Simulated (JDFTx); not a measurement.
The system is SiOs.

```
CELL_PARAMETERS angstrom
2.93779 0.00000 0.00000
0.00000 2.93779 0.00000
0.00000 0.00000 2.93779
ATOMIC_POSITIONS crystal
Os 0.00000 0.00000 0.00000
Si 0.50000 0.50000 0.50000
```

The cell comes from a database or a generator and needn't be the stable form of this composition.

| Quantity | Value |
| --- | --- |
| Program | JDFTx 1.7.0 (patched build) |
| Task | single point |
| Functional | PBEsol |
| Potentials or basis | PseudoDojo-SR-PBEsol-0.4.1-standard with smoothed tails |
| Cutoff | 1007 eV |
| Density cutoff | 8055 eV |
| k mesh | 9 × 9 × 9 |
| Occupations | fermi-dirac, width 0.05 eV |
| Spin | no spin polarisation |

On this cell: pressure -1.2 GPa; largest force zero by symmetry; band gap on the k mesh none (metal or under the smearing width).

The same run follows on a disturbed copy (atoms moved at random, drawn with an rms of 0.05 Å):

```
Os Si
1.0
     2.93779    0.00000    0.00000
     0.00000    2.93779    0.00000
     0.00000    0.00000    2.93779
Os Si
1 1
Direct
  0.00350 0.98813 0.02408
  0.50439 0.48734 0.49858
```

Q: What changes?

A: The energy (extrapolated to zero smearing) moves by +7.7 meV/atom; pressure -0.5 GPa; largest force 0.417 eV/Å; band gap on the k mesh none (metal or under the smearing width).

Forces in eV/Å, atoms in the order of the input:
```
Os   0.015 -0.013 -0.417
Si  -0.015  0.013  0.417
```

Stress tensor (GPa, compression positive):
```
-0.43  0.00 -0.06
 0.00 -0.43  0.05
-0.06  0.05 -0.76
```

Of two timed runs behind this (PBEsol single point; inputs of 2 atoms), the shorter took 27 s of wall time and the longer 4.2 min, on one thread of Intel Xeon Platinum 8488C (Sapphire Rapids). Launch command: `jdftx -c 1 -i SiOs.in -o SiOs.out`. The hosts were shared with other jobs.
